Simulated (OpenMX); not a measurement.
SiO2:

```
Si O
1.0
     5.06052    0.00000    0.00000
    -2.53026    4.38254    0.00000
     0.00000    0.00000    5.54135
Si O
3 6
Direct
  0.50000 0.00000 0.00000
  0.50000 0.50000 0.66667
  0.00000 0.50000 0.33333
  0.20861 0.79139 0.16667
  0.20861 0.41721 0.50000
  0.41721 0.20861 0.83333
  0.79139 0.20861 0.16667
  0.79139 0.58279 0.50000
  0.58279 0.79139 0.83333
```

The cell comes from a database or a generator and needn't be the stable form of this composition.

Base run:

| Item | Value |
| --- | --- |
| Program | OpenMX 3.8.5 |
| Functional | PBE |
| Potentials or basis | OpenMX 2013 PBE set, Si7.0-s2p1d1, O6.0-s2p2, grid cutoff 400 Ry |
| k mesh | 5 × 5 × 5 |
| Occupations | fermi-dirac, width 0.05 eV |
| Spin | no spin polarisation |

Its results: band gap on the k mesh 6.06 eV, indirect (least direct gap 6.32 eV); pressure 9.9 GPa; largest force 0.275 eV/Å.

Problem. The run is repeated on the same cell with these changes: potentials or basis from OpenMX 2013 PBE set, Si7.0-s2p1d1, O6.0-s2p2, grid cutoff 400 Ry to OpenMX 2013 PBE set, Si7.0-s2p2d1, O6.0-s2p2d1, grid cutoff 400 Ry. What comes out?

Solution. Band gap on the k mesh 6.10 eV, indirect (least direct gap 6.32 eV); pressure 9.1 GPa; largest force 0.737 eV/Å.

Caveats: the basis of atomic orbitals isn't converged, which shifts pressures, moduli and gaps.

Of two timed runs behind this (PBE band structure; inputs of 9 atoms), the shorter took 2 min of wall time and the longer 3.3 min, on one thread of Arm Neoverse V1. Launch command: `openmx SiO2.dat -nt 1 > SiO2.std`. The hosts were shared with other jobs, which can slow a run.
